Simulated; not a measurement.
Crystal: TiBr2.

```
Br Ti
1.0
     3.62900    0.00000    0.00000
    -1.81450    3.14281    0.00000
     0.00000    0.00000    6.49200
Br Ti
2 1
Cartesian
  1.8145 1.0476 4.8690
  0.0000 2.0952 1.6230
  0.0000 0.0000 0.0000
```

Base run:

- Program: an electronic-structure code
- Functional: LDA
- Potentials or basis: all-electron LAPW, scalar-relativistic
- Cutoff: 221 eV (chosen from the basis error)
- Basis error allowed: 0.002 eV/atom
- k mesh: 8 × 8 × 4
- Occupations: fermi-dirac, width 0.05 eV
- Spin: no spin polarisation

Its results: pressure -6.2 GPa; largest force 0.496 eV/Å.

The run is repeated on the same cell with these changes: functional from LDA to r2SCAN. What comes out?

Pressure -1.7 GPa; largest force 0.207 eV/Å.

Caveats: the cell's inner coordinates are idealised or old, which leaves forces on the atoms.

Cost: of two timed runs behind this (inputs of 3 atoms), the shorter took 26 s of wall time and the longer 28 s, on 2 threads of Intel Xeon at 2.5 GHz (Skylake/Cascade Lake). The hosts were shared, and the program was a development build.
